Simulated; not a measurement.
A run of the program:

input.yaml

```yaml
crystal:
  lattice:
    - [4.522, 0.0, 0.0]
    - [-2.261, 3.9161668759, 0.0]
    - [0.0, 0.0, 7.439]
  atoms:
    - { symbol: Yb, position: [0.0, 0.0, 0.0], spin: 1.0 }
    - { symbol: Sb, position: [0.6666666667, 0.3333333333, 0.74] }
    - { symbol: Sb, position: [0.3333333333, 0.6666666667, 0.26] }
    - { symbol: Mn, position: [0.6666666667, 0.3333333333, 0.38], spin: 4.0 }
    - { symbol: Mn, position: [0.3333333333, 0.6666666667, 0.62], spin: 4.0 }
hamiltonian:
  xc: pbesol
  pseudopotentials: { kind: paw }
magnetization:
  spin_polarized: true
kpoints:
  mp_grid: { grid: [7, 7, 4] }
scf:
  occupations: { method: fermi_dirac, width: 0.05 }
output:
  forces: true
  stress: true
  eigenvalues: true
  write_density: true
  write_potential: true
  elf: true
  volumetric_format: npy
```

Potentials or basis: built-in PAW.

Run with:

```console
$ dft run input.yaml --threads 2 --pin off --max-ram 5632MiB --backend cpu --events-out ev --progress --plain --runs-dir out
```

Hardware: 2 threads of Arm Neoverse V1, with other jobs on the host.

Question: Estimate the wall time of this run.

Answer: It took 39 s on 2 threads of Arm Neoverse V1, on a shared host, peak memory 0.66 GiB. Counts: scf iterations 19, plane waves 2563, k points 28, bands 56.
